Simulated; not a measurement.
SbPH4O4F6 — ¹²¹Sb NMR of the central transition

Cell: a computed structure from the Materials Project (it need not be an observed phase), taken as it stands.

```cif
data_SbPH4O4F6
_symmetry_space_group_name_H-M 'C2/c'
_symmetry_Int_Tables_number 15
_cell_length_a 6.7791
_cell_length_b 7.8107
_cell_length_c 14.3161
_cell_angle_alpha 90.000
_cell_angle_beta 95.696
_cell_angle_gamma 90.000
loop_
_atom_site_label
_atom_site_type_symbol
_atom_site_symmetry_multiplicity
_atom_site_Wyckoff_symbol
_atom_site_fract_x
_atom_site_fract_y
_atom_site_fract_z
Sb Sb 4 b 0.5000 0.0000 0.5000
H3 H 8 f 0.5420 0.4556 0.6065
H7 H 8 f 0.3006 0.7965 0.8031
P P 4 e 0.5000 0.3750 0.7500
O13 O 8 f 0.0099 0.0027 0.6670
O17 O 8 f 0.6796 0.2514 0.7660
F21 F 8 f 0.5175 0.8932 0.6232
F25 F 8 f 0.5890 0.2110 0.5575
F29 F 8 f 0.7693 0.9384 0.4860
```

One atom of each set is listed; the run and its k-mesh use a cell of 32 atoms with edges of 5.17, 5.17, 14.32 Å.

The numbers come from a DFT calculation (r2SCAN, plane waves and PAW, scalar-relativistic, 500 eV cutoff, Γ-centred 5×5×2 k-points, Fermi–Dirac smearing 0.02 eV).

¹²¹Sb has I = 5/2 and Q = -543.0 mb (Pyykkö 2018); at 16.4 T its Larmor frequency is ν₀ = 168.2 MHz (from the bare nuclear moment; shielding lowers the observed one by a per cent or two). Only the quadrupole interaction is simulated: positions count from each site's isotropic chemical shift, and shift anisotropy, dipolar and J coupling are left out.

(1) What does the ¹²¹Sb spectrum (static powder) show for each site?

Answers

(1) 

```
site         first shell  C_Q (MHz)     η  P_Q (MHz)  δ_QIS (ppm)  breadth (kHz)
  Sb  6 F at 1.91–1.94 Å      -61.1  0.24       61.7         -808            843
```

δ_QIS = −(ν_Q²/30ν₀²)[I(I+1) − 3/4](1 + η²/3) × 10⁶ ppm with ν_Q = 3|C_Q|/[2I(2I−1)]; it falls as 1/B₀² in ppm, and the breadth as 1/B₀ in kHz.

At this cell the principal stresses reach 5 GPa in size with r2SCAN, which can matter for small gradients. The largest force is 0.7 eV/Å, so the atoms aren't at the calculated equilibrium and relaxing them would move these values. Without spin–orbit coupling (the program notes it for Sb) the gradients can shift by some per cent, and by up to a factor of two, as the program warns. With these PAW files V_zz is typically within 2 to 3 % of all-electron values, but misses above 10 % occur on Sb.

Timing: the run behind this (32 atoms in its input) needed 3.4 min of wall time on one thread of Arm Neoverse V1. The command was `dft run input.yaml --threads 1 --pin off --max-ram 2560MiB --backend cpu --events-out ev --progress --plain --runs-dir out`. The host was shared, so the time is rough. The program was a development build.
